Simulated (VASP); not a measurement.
**TaSe2: single point with PBE**

The system is TaSe2.

```
Ta Se
1.0
     3.50985    0.00000    0.00000
    -1.75492    3.03962    0.00000
     0.00000    0.00000    6.59960
Ta Se
1 2
Direct
  0.00000 0.00000 0.00000
  0.33333 0.66667 0.24661
  0.66667 0.33333 0.75339
```

The cell is a database's computed one.

```json
{
  "Program": "VASP 6.6.1",
  "Task": "single point",
  "Functional": "PBE",
  "Potentials or basis": "VASP PAW PBE potentials, release 64 (Ta_pv, Se)",
  "Cutoff": "520 eV",
  "k mesh": "9 × 9 × 4",
  "Occupations": "gaussian, width 0.013 eV",
  "Spin": "no spin polarisation",
  "Further INCAR settings": "ALGO = Normal; EDIFF = 1e-06; NBANDS = 18"
}
```

```json
{"Pressure": "1.4 GPa", "Largest force": "0.339 eV/Å", "Band gap on the k mesh": "none (metal or under the smearing width)"}
```

Forces in eV/Å, atoms in the order of the input:
```
Ta   0.000  0.000  0.000
Se   0.000  0.000  0.339
Se   0.000  0.000 -0.339
```

Stress tensor (GPa, compression positive):
```
0.69 0.00 0.00
0.00 0.69 0.00
0.00 0.00 2.89
```

Levels at points of the mesh, in eV from the Fermi level:
| k point | band 9 | band 10 | band 11 | band 12 | band 13 | band 14 | band 15 | band 16 |
| --- | --- | --- | --- | --- | --- | --- | --- | --- |
| (0.00, 0.00, 0.00) | -1.30 | -0.12 | -0.12 | -0.03 | 0.16 | 0.16 | 3.89 | 3.89 |
| (0.00, 0.00, 0.50) | -3.16 | -0.21 | -0.21 | 0.15 | 0.15 | 0.71 | 4.11 | 4.11 |

Wall time 21 s on 1 thread of Intel(R) Xeon(R) 6975P-C (Granite Rapids) (shared host), peak memory 0.22 GiB.

Caveat: this functional lacks dispersion, which binds the layers, so the pressure and a relaxed spacing across them are unreliable. Spin-orbit coupling is left out, which matters for the levels of Ta.
